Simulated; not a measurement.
InGaAs2: where the heat goes in a short trajectory

All numbers below come from DFT PBE, scalar-relativistic, plane waves, PAW. Settings: plane waves to 420 eV, k-mesh 2×2×2 (shifted by 0.5, 0.5, 0.5 steps), Fermi–Dirac smearing 0.05 eV. The mesh is coarse. No spin polarisation.

16 atoms start on the lattice sites below (V = 430.0 Å³, 1.01 times the source cell's; static pressure -0.72 GPa, largest force component 0.05 eV/Å) with velocities drawn for 450 K; constant energy, fixed cell, 40 steps of 1.5 fs.

```yaml
crystal:
  lattice:
    - [4.23904, -4.23904, -5.98196]
    - [4.23904, 4.23904, 5.98196]
    - [-4.23904, -4.23904, 5.98196]
  atoms:
    - { symbol: In, position: [0.50000, 0.25000, 0.75000] }
    - { symbol: In, position: [0.00000, 0.25000, 0.25000] }
    - { symbol: In, position: [0.00000, 0.75000, 0.75000] }
    - { symbol: In, position: [0.50000, 0.75000, 0.25000] }
    - { symbol: Ga, position: [0.50000, 0.25000, 0.25000] }
    - { symbol: Ga, position: [0.00000, 0.25000, 0.75000] }
    - { symbol: Ga, position: [0.00000, 0.75000, 0.25000] }
    - { symbol: Ga, position: [0.50000, 0.75000, 0.75000] }
    - { symbol: As, position: [0.75000, 0.63424, 0.88424] }
    - { symbol: As, position: [0.25000, 0.63424, 0.38424] }
    - { symbol: As, position: [0.25000, 0.13424, 0.88424] }
    - { symbol: As, position: [0.75000, 0.13424, 0.38424] }
    - { symbol: As, position: [0.25000, 0.11576, 0.36576] }
    - { symbol: As, position: [0.75000, 0.11576, 0.86576] }
    - { symbol: As, position: [0.75000, 0.61576, 0.36576] }
    - { symbol: As, position: [0.25000, 0.61576, 0.86576] }
```

| t (fs) | T (K) | kinetic energy (meV/atom) | potential energy over the first frame (meV/atom) | P with the kinetic part (GPa) |
| --- | --- | --- | --- | --- |
| 0.0 | 450 | 54.5 | 0.0 | -0.49 |
| 3.0 | 445 | 53.9 | 0.6 | -0.48 |
| 6.0 | 431 | 52.2 | 2.3 | -0.46 |
| 9.0 | 409 | 49.5 | 5.0 | -0.43 |
| 12.0 | 379 | 45.9 | 8.6 | -0.40 |
| 15.0 | 344 | 41.7 | 12.9 | -0.36 |
| 18.0 | 305 | 37.0 | 17.6 | -0.32 |
| 21.0 | 265 | 32.1 | 22.4 | -0.28 |
| 24.0 | 226 | 27.4 | 27.2 | -0.25 |
| 27.0 | 190 | 23.0 | 31.6 | -0.22 |
| 30.0 | 158 | 19.2 | 35.4 | -0.19 |
| 33.0 | 134 | 16.3 | 38.3 | -0.18 |
| 36.0 | 119 | 14.4 | 40.2 | -0.17 |
| 39.0 | 112 | 13.5 | 41.0 | -0.18 |
| 42.0 | 114 | 13.8 | 40.8 | -0.20 |
| 45.0 | 124 | 15.0 | 39.6 | -0.22 |
| 48.0 | 141 | 17.1 | 37.5 | -0.26 |
| 51.0 | 164 | 19.9 | 34.6 | -0.30 |
| 54.0 | 192 | 23.2 | 31.3 | -0.35 |
| 57.0 | 221 | 26.8 | 27.7 | -0.40 |
| 60.0 | 251 | 30.4 | 24.1 | -0.45 |

T counts 3N − 3 degrees of freedom. Means over every step of the second half, not only the rows shown: T = 155 K, kinetic energy 18.7 meV/atom, potential energy 35.8 meV/atom, P = -0.26 GPa.

Does the potential energy follow equipartition for harmonic vibrations?

In a harmonic crystal each vibration holds as much potential as kinetic energy on average, here 18.7 meV/atom. The run has 35.8, a ratio of 1.91. All modes start in phase at zero potential energy, and slow ones that pass their first turning point in this window can alone give an excess; anharmonic motion or disorder setting in would add to it. At constant energy a start from the lattice sites hands about half of the kinetic energy to the potential, so T should settle near 225 K. So short a run gives a rough mean.

Split the rise of pressure into the kinetic part and the rest. Can a thermal Grüneisen parameter be estimated?

The program counts the kinetic part as N k_B T/V = 0.08 GPa. The pressure lies 0.46 GPa over the static one in all, so the forces add 0.38 GPa. The potential energy lies far over its harmonic share. So short a run, begun with all modes in phase, can do that alone, and strong anharmonicity or disorder would add to it; no γ is drawn.

Cost: 1 run of about 4 core-minutes (earlier runs that led there not counted), on AMD EPYC 9R45 (Zen 5) (shared hosts).

The energy exchange looks largely elastic: potential energy peaks at 41.0 meV/atom and then flows back into motion, which gives no sign of lasting disorder. Kinetic energy never drops to zero, as it would if all modes shared one frequency. Stiff bond-stretching modes turn back first, while softer bond-bending and acoustic modes lag behind.

The pressure shows that it matters which modes hold the energy. At 24.0 and 57.0 fs the potential energies are nearly equal, 27.2 and 27.7 meV/atom, and so are the kinetic ones, yet the pressure is -0.25 GPa at the first time and -0.40 GPa at the second. The difference must therefore come almost entirely from the forces. Probably the stored energy has moved from stretching modes, whose asymmetric bond potential pushes outward, to transverse bending modes, which in tetrahedral semiconductors often pull the lattice inward. Pressure terms linear in symmetry-allowed As displacements could contribute as well. Separating the two would require projecting the trajectory onto phonon modes.
